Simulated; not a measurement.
The calculation used an electronic-structure code, DFT PBE, scalar-relativistic, plane waves, PAW. Settings: cutoff 420 eV, Γ-centred meshes spaced at most about 0.3 Å⁻¹, and about 0.25 Å⁻¹ or finer for metals (2π included), Gaussian smearing. No spin polarisation.

Each guess is relaxed in cell and atoms at zero pressure, on a coarse mesh first where it starts far from rest and then on a converged one. The steps can't lower the symmetry of the start, but it can rise. Energies are static (0 K, no zero-point motion).

Two unrelaxed guesses for LiC:

Guess 1.

```yaml
crystal:
  lattice:
    - [6.23184, 0.00000, 0.00000]
    - [0.00000, 2.88366, 0.00000]
    - [0.00000, 0.00000, 3.62037]
  atoms:
    - { symbol: Li, position: [0.05650, 0.75000, 0.84995] }
    - { symbol: Li, position: [0.44350, 0.25000, 0.34995] }
    - { symbol: Li, position: [0.55650, 0.75000, 0.65005] }
    - { symbol: Li, position: [0.94350, 0.25000, 0.15005] }
    - { symbol: C, position: [0.15428, 0.25000, 0.53118] }
    - { symbol: C, position: [0.34572, 0.75000, 0.03118] }
    - { symbol: C, position: [0.65428, 0.25000, 0.96882] }
    - { symbol: C, position: [0.84572, 0.75000, 0.46882] }
```

Guess 2.

```yaml
crystal:
  lattice:
    - [3.10200, 0.00000, 0.00000]
    - [-1.55100, 2.68641, 0.00000]
    - [0.00000, 0.00000, 5.11082]
  atoms:
    - { symbol: Li, position: [0.33333, 0.66667, 0.75000] }
    - { symbol: Li, position: [0.66667, 0.33333, 0.25000] }
    - { symbol: C, position: [0.00000, 0.00000, 0.00000] }
    - { symbol: C, position: [0.00000, 0.00000, 0.50000] }
```

Question: Do they relax into the same structure? If not, which is lower?

Answer: No. Guess 1 ends lower, by 0.44 eV/atom. Guess 1: Pnma at 8.1 Å³/atom → Pnma (FeB type) at 8.5 Å³/atom; Guess 2: P6_3/mmc at 10.6 Å³/atom → P6_3/mmc at 8.2 Å³/atom. Counting C atoms around Li (those within 1.25 times the shortest such distance or 1.15 times the sum of covalent radii), the end of guess 1 has Li 7 and the end of guess 2 has Li 6. The end of guess 1 and the end of guess 2 both hold C–C chains. End of guess 1. Conventional cell: a = 6.190 Å, b = 2.563 Å, c = 4.299 Å. Li is surrounded by 7 C at 2.17–2.47 Å and 8 Li at 2.56–2.70 Å; C is surrounded by 2 C at 1.45 Å and 7 Li at 2.17–2.47 Å. End of guess 2. Conventional cell: a = 3.690 Å, c = 2.793 Å. Li has 6 C at 2.24 Å and 6 Li at 2.55 Å; C has 2 C at 1.40 Å and 6 Li at 2.24 Å.

Ends held by symmetry can be saddle points. Neither end is the lowest form computed: that has space group Immm (No. 71), is reached from a cell as deposited in COD and lies 122 meV/atom below the better end. Even the lowest of the cells shown lies +0.12 eV/atom against the elements. Some types were kept out of the candidates beforehand, so the set may lack a known form.
